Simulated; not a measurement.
Ti: what changed settings do

All trials start from this input:

```yaml
crystal:
  lattice:
    - [0.0, 2.03, 2.03]
    - [2.03, 0.0, 2.03]
    - [2.03, 2.03, 0.0]
  atoms:
    - { symbol: Ti, position: [0.0, 0.0, 0.0] }
basis:
  ecutwfc: 420
kpoints:
  mp_grid: { grid: [6, 6, 6] }
hamiltonian:
  xc: pbe
scf:
  occupations: { method: gaussian, width: 0.1 }
output:
  forces: true
  stress: true
  eigenvalues: true
```

Command:

```bash
dft run input.yaml --threads 1 --pin off --max-ram 1331MiB --backend cpu --events-out ev --progress --plain --runs-dir out
```

The run converges in 6 SCF iterations on 16 irreducible k-points: pressure 5.06 GPa, no gap.

These settings were drawn at random to show what each does; none of the numbers is a converged property of the crystal. Each trial's input is given as a difference from the reference's; energies are extrapolated to zero smearing where there is one, and pressure is positive in compression.

Problem. Trial 1:

```diff
 hamiltonian:
-  xc: pbe
+  xc: pbesol
 scf:
+  max_iter: 300
```

What happens?

Solution. The run converges in 6 SCF iterations on 16 irreducible k-points: pressure 0.33 GPa, no gap.

Problem. Trial 2:

```diff
 basis:
-  ecutwfc: 420
+  ecutwfc: 400
 scf:
-  occupations: { method: gaussian, width: 0.1 }
+  occupations: { method: fixed }
+  max_iter: 73
```

How does this run end?

Solution. The run converges in 6 SCF iterations on 16 irreducible k-points: energy 86.5 meV per atom above the reference, pressure 6.05 GPa, no gap. It warns that bands overlap at the filling; that the cutoff lies under the recommended one, 420 eV for these potentials; that the bands looked metallic on the way.

Problem. Trial 3:

```diff
 basis:
-  ecutwfc: 420
+  ecutwfc: "48 Ry"
 hamiltonian:
+  dispersion: none
 scf:
+  mixing: { algorithm: broyden, beta: 0.47, ndim: 12 }
+  initial_density: { chi_scale: 0, normalization: atom }
+  max_iter: 84
```

How does this run end?

Solution. The run converges in 7 SCF iterations on 16 irreducible k-points: pressure 5.05 GPa, no gap.

Problem. Trial 4:

```diff
 kpoints:
-  mp_grid: { grid: [6, 6, 6] }
+  mp_grid: { grid: [2, 2, 2], shift: [0.5, 0.5, 0] }
```

How does this run end?

Solution. The run converges in 7 SCF iterations on 3 irreducible k-points: energy 769 meV per atom above the reference, pressure 22.52 GPa, no gap. It warns that the mesh lowers the symmetry.

Problem. Trial 5:

```diff
 kpoints:
-  mp_grid: { grid: [6, 6, 6] }
+  mp_grid: { grid: [4, 4, 4], shift: [0.5, 0.5, 0.5] }
 scf:
+  convergence: { dr2_threshold: "1e-9 eV" }
```

What happens?

Solution. The run converges in 7 SCF iterations on 10 irreducible k-points: energy 33.0 meV per atom above the reference, pressure 4.32 GPa, no gap. It warns that the SCF threshold is loose for the stress; that the mesh lowers the symmetry.

Problem. Trial 6:

```diff
 basis:
+  ecutrho_ratio: 4
 hamiltonian:
+  dispersion: d3bj
 scf:
+  max_iter: 100
```

What does the program give?

Solution. The run converges in 6 SCF iterations on 16 irreducible k-points: pressure -1.20 GPa, no gap.

Problem. Trial 7:

```diff
 hamiltonian:
-  xc: pbe
+  xc: blyp
 scf:
-  occupations: { method: gaussian, width: 0.1 }
+  occupations: { method: tetrahedron }
+  mixing: { algorithm: anderson, preconditioner: kerker_dos }
+  initial_density: { chi_scale: 0, normalization: atom }
+  max_iter: 60
```

What does the program give?

Solution. The run converges in 8 SCF iterations on 16 irreducible k-points: pressure 7.24 GPa, no gap. It warns that the printed bands weren't solved further after the SCF; that forces and stress under tetrahedra may miss the energy's slope.

Problem. Trial 8:

```diff
 basis:
-  ecutwfc: 420
+  ecutwfc: 210
 scf:
-  occupations: { method: gaussian, width: 0.1 }
+  occupations: { method: cold, width: "0.005 Ry" }
```

What does the program give?

Solution. The run converges in 7 SCF iterations on 16 irreducible k-points: energy 3.77 eV per atom above the reference, pressure 3.89 GPa (unreliable at so low a cutoff), no gap. It warns that the cutoff lies under the recommended one, 420 eV for these potentials.

Problem. Trial 9:

```diff
 crystal:
   atoms:
-    - { symbol: Ti, position: [0.0, 0.0, 0.0] }
+    - { symbol: Ti, position: [0.0, 0.0, 0.0], spin: -24.0 }
 basis:
+  ecutrho_ratio: 10
 kpoints:
-  mp_grid: { grid: [6, 6, 6] }
+  mp_grid: { grid: [2, 2, 2], shift: [0.5, 0.5, 0.5] }
 scf:
-  occupations: { method: gaussian, width: 0.1 }
+  occupations: { method: cold, width: 0.22 }
+  lower_state_search: "off"
+  n_extra_bands: 20
+  max_iter: 30
+  convergence: { dr2_threshold: "1e-10 eV" }
 output:
+  populations: true
+magnetization:
+  spin_polarized: true
```

How does this run end?

Solution. The run converges in 23 SCF iterations on 2 irreducible k-points: energy 109 meV per atom below the reference, pressure 3.44 GPa, no gap, cell moment -0.50 μB. It warns that the starting moments were lost; that the state wasn't tested for a lower one; that the mesh lowers the symmetry.

Problem. Trial 10:

```diff
 crystal:
   atoms:
-    - { symbol: Ti, position: [0.0, 0.0, 0.0] }
+    - { symbol: Ti, position: [0.0, 0.0, 0.0], spin: 40.0 }
 basis:
-  ecutwfc: 420
+  ecutwfc: 510
 kpoints:
-  mp_grid: { grid: [6, 6, 6] }
+  mp_grid: { grid: [2, 2, 2], shift: [0, 0, 0.5] }
 hamiltonian:
-  xc: pbe
+  xc: rpbe
+  hubbard: { sites: [{ species: Ti, l: d, u_eff: 2.2 }], projectors: atomic }
 scf:
-  occupations: { method: gaussian, width: 0.1 }
+  occupations: { method: fermi_dirac, width: "3000 K" }
+  lower_state_search: "off"
+  mixing:
+    algorithm: broyden
+    preconditioner: local_kerker
+    globalisation: backtrack
+  max_iter: 80
+  convergence: { dr2_threshold: "1e-4 eV" }
 output:
-  forces: true
-  stress: true
+  forces: false
+  stress: false
+  populations: true
+magnetization:
+  spin_polarized: true
```

What happens?

Solution. The run converges in 17 SCF iterations on 2 irreducible k-points: no gap, cell moment 1.64 μB. It warns that the count of filled bands differs between k-points; that the starting moments were lost; that the state wasn't tested for a lower one; that the mesh lowers the symmetry. Under a U the state reached may not be the lowest.

Wall-clock times: PBE+D3(BJ) single point, 1.7 s; PBE single point (7 runs), 1.3 to 5.2 s each; BLYP single point, 2.1 s; PBEsol single point, 2.1 s; RPBE+U single point, 3.7 s. They ran on one thread (processor not recorded). Each time covers all that its run computed. The program was a development build.
